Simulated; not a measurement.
## Ti3O (P6_3/mcm), a vibration from a frozen displacement

Computed with DFT PBEsol, scalar-relativistic, plane waves, PAW. Settings: plane waves to 420 eV, k-mesh 12×12×8 (Γ-centred), Gaussian smearing 0.15 eV. No spin polarisation. Energies are free energies at this smearing, counted from the undisturbed cell; pressure is positive in compression.

Reference structure (relaxed at this level; it needn't be the usual structure):

```yaml
crystal:
  lattice:
    - [5.06549, 0.00000, 0.00000]
    - [-2.53275, 4.38685, 0.00000]
    - [0.00000, 0.00000, 4.84582]
  atoms:
    - { symbol: Ti, position: [0.00000, 0.67081, 0.75000] }
    - { symbol: Ti, position: [0.00000, 0.32919, 0.25000] }
    - { symbol: Ti, position: [0.67081, 0.00000, 0.75000] }
    - { symbol: Ti, position: [0.67081, 0.67081, 0.25000] }
    - { symbol: Ti, position: [0.32919, 0.32919, 0.75000] }
    - { symbol: Ti, position: [0.32919, 0.00000, 0.25000] }
    - { symbol: O, position: [0.00000, 0.00000, 0.50000] }
    - { symbol: O, position: [0.00000, 0.00000, 0.00000] }
```

Every O atom is moved by x along the Cartesian unit vector (0.405, -0.701, 0.588); the cell and all other atoms stay fixed. The cell's volume is 107.68 Å³; the moved atoms weigh 31.998 u together and the others 287.202 u. Some rows repeat others by symmetry and weren't run.

```csv
x (Å),ΔE (meV/cell),total force on the moved atoms along the move (eV/Å),pressure (GPa)
-0.2000,559.05,5.7379,2.7264
-0.1750,425.39,4.9597,2.0913
-0.1500,310.86,4.2063,1.5432
-0.1250,214.90,3.4739,1.0810
-0.1000,137.02,2.7585,0.7038
-0.0500,34.09,1.3657,0.2024
0.0000,0.00,0.0000,0.0356
0.0500,34.09,-1.3657,0.2024
0.1000,137.02,-2.7585,0.7038
0.1250,214.90,-3.4739,1.0810
0.1500,310.86,-4.2063,1.5432
0.1750,425.39,-4.9597,2.0913
0.2000,559.05,-5.7379,2.7264
```

What frequency belongs to this motion?

The force constant is k = −dF/dx = 27.315 eV/Å², from the parabola through x = -0.0500, 0 and 0.0500. In every cell the moved atoms swing against the rest, so the mass is μ = m₁m₂/(m₁ + m₂) = 28.790 u, and ν̃ = 521.5 cm⁻¹ × √(|k|/μ) = 508 cm⁻¹. The pattern needn't be a normal mode: ν̃² is then a weighted mean of the squared nonzero frequencies at the zone centre of this cell, so it lies between the lowest and the highest of them.

How far does the harmonic law reach?

At x = -0.200 Å, kx²/2 = 546.29 meV against the computed 559.05 meV (+2.3 %): the well is still close to harmonic there.

The pressure changes with x². What does that say about the frequency under compression?

With E = k(V)x²/2, k ∝ V^(−2γ) and x scaling with the cell as V^(1/3), P − P0 = −∂E/∂V = (2γ − 2/3) ΔE/V. At x = 0.1000 Å, V(P − P0) = 107.68 × 0.66825 / 160.2 eV = 449.13 meV and ΔE = 137.02 meV, so γ = 1/3 + V(P − P0)/(2ΔE) = 1.97. This is the Grüneisen parameter of the motion under uniform scaling of the cell: shrinking the cell evenly by 1 % in volume raises the frequency by about 1.97 %.

No gap shows at this level, though a semilocal functional can close a small gap that the real compound has; without a gap these slopes depend on the k mesh and the smearing.

Cost: 7 runs of about 12 core-minutes in all, on AMD EPYC 7R43 (Zen 3) (shared hosts).

The frequency of 508 cm⁻¹ reflects a light oxygen atom held in a tight octahedral cage of titanium, bound by polar O 2p–Ti 3d bonds. Since all the oxygens move together, their mutual distances stay fixed. The restoring force therefore measures the oxygen–metal bonding, not the repulsion between oxygens in neighbouring face-sharing octahedra along c.

Inversion symmetry at the oxygen site removes the cubic term, so the slight hardening at large amplitude is of even order. It probably comes from short-range repulsion, which grows faster on the shortened Ti–O contacts than it falls on the lengthened ones. The same bond anharmonicity explains the positive Grüneisen parameter: even compression shortens the contacts and steepens the well. In a metal, the remaining Ti 3d electrons would screen the long-range field of the moving oxygens, so no LO–TO splitting is expected.

The displacement mixes motion along c with motion in the basal plane, so this single curve can't show which of the two is stiffer.
